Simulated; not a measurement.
BaO2:

```xyz
3
Lattice="-1.9008 1.9008 3.3893 1.9008 -1.9008 3.3893 1.9008 1.9008 -3.3893" Properties=species:S:1:pos:R:3 pbc="T T T"
Ba    0.0000    0.0000    0.0000
O     0.0000    0.0000    4.1302
O     0.0000    0.0000    2.6484
```

Program: an electronic-structure code. Alike in all runs: task band structure; potentials or basis built-in PAW; no spin polarisation; cell as given; k mesh 10 × 10 × 10; smearing fermi-dirac 0.05 eV.

**Question.** Order these runs on this cell by their pressure, lowest first.
A. level revPBE; cutoff (eV) 420
B. level r2SCAN; cutoff (eV) 500
C. level BLYP; cutoff (eV) 420

**Answer.** B (1.1 GPa), A (5.4 GPa), C (7.1 GPa).

Caveats: the PAW data sets come from PBE, with cores solved anew for the run's functional, which leaves a small shift of forces and pressure.

Runs at the PBE level aren't shown here.

Time and hardware: 3 timed runs behind this (inputs of 3 atoms) took 6.7 to 12 s of wall time each, on one thread of Intel Xeon at 2.3 GHz. The hosts were shared with other jobs. The program was a development build.
